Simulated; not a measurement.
Free-standing chains of the atoms of CrN, named by their start (strip: triangular double chain, ladder: square double chain); atoms and period are relaxed, and energies count from relaxed bulk CrN (Fm-3m, 8.91 Å³/atom, gap on the mesh 0.00 eV).

Level of theory: DFT PBE, scalar-relativistic, plane waves, PAW.

Settings: cutoff 420 eV, Γ-centred mesh 1×1×17 on the computed 4-atom cell, Gaussian smearing of 0.05 eV; collinear spin from starting moments 2.34 0.5 0.5 2.34 μB.

Start (ladder chain):

```
CELL_PARAMETERS angstrom
11.00000 0.00000 0.00000
0.00000 9.30000 0.00000
0.00000 0.00000 3.73172
ATOMIC_POSITIONS crystal
Cr 0.41095 0.50000 0.00000
N 0.41095 0.50000 0.50000
N 0.58905 0.50000 0.00000
Cr 0.58905 0.50000 0.50000
```

Task: What does the relaxation give?

Result: The free energy falls by 152 meV/atom.

| Property | Result |
| --- | --- |
| excess energy (eV per host atom) | 0.748 |
| period (Å) | 3.677 |
| gap on the mesh (eV) | 0 |
| highest filled level or Fermi level under vacuum (eV) | 3.95 |
| size of the moment (μB per cell) | 5.12 |

Relaxed structure:
```yaml
crystal:
  lattice:
    - [11.00000, 0.00000, 0.00000]
    - [0.00000, 9.30000, 0.00000]
    - [0.00000, 0.00000, 3.67730]
  atoms:
    - { symbol: Cr, position: [0.42344, 0.50000, 0.00000] }
    - { symbol: N, position: [0.40472, 0.50000, 0.50000] }
    - { symbol: N, position: [0.59528, 0.50000, 0.00000] }
    - { symbol: Cr, position: [0.57656, 0.50000, 0.50000] }
```

Moments started parallel, and an antiferromagnetic order may lie lower.

Each run keeps its start's symmetry and one magnetic start, so lower states can exist.

Time: 59 s on 2 threads of Arm Neoverse V2 (shared host), peak memory 0.69 GiB.